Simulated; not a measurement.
A crystal relaxed with r2SCAN has space group P4/nmm:1 (No. 129) and a = 4.068 Å, c = 9.100 Å.

| atom | site | x | y | z |
| --- | --- | --- | --- | --- |
| La | 2c | 0.5000 | 0.0000 | 0.1354 |
| Xx | 2b | 0.0000 | 0.0000 | 0.5000 |
| S | 2c | 0.5000 | 0.0000 | 0.6920 |
| O | 2a | 0.0000 | 0.0000 | 0.0000 |

The r2SCAN gap is direct at Γ: 1.77 eV. HSE06 gives a direct gap of 2.38 eV at Γ. Meshes: r2SCAN 6×6×4, HSE06 4×4×2. r2SCAN's ε∞ is 6.4 along x and y, 6.0 along z.

**Question.** Which element is Xx?
A. Li
B. Ag
C. Au
D. Cu

**Answer.** B. Xx is Ag: LaAgSO (started from an entry of an open crystallographic database). La has 4 O at 2.38 Å; Ag has 4 S at 2.68 Å; S has 4 Ag at 2.68 Å; O has 4 La at 2.38 Å.

Spin-unpolarised throughout; all numbers are computed.

Spin-orbit coupling is left out.

The meshes of the hybrids are coarse, so their gaps aren't converged to the digits shown.

Time and hardware: 7 timed runs behind this (inputs of 8 atoms) needed 11 s to 2.9 min of wall time each (median 66 s), on 2 threads of AMD EPYC 7R13 (Zen 3), plus one NVIDIA H100 GPU for 2 of the runs. The hosts were shared with other jobs. The program was a development build.
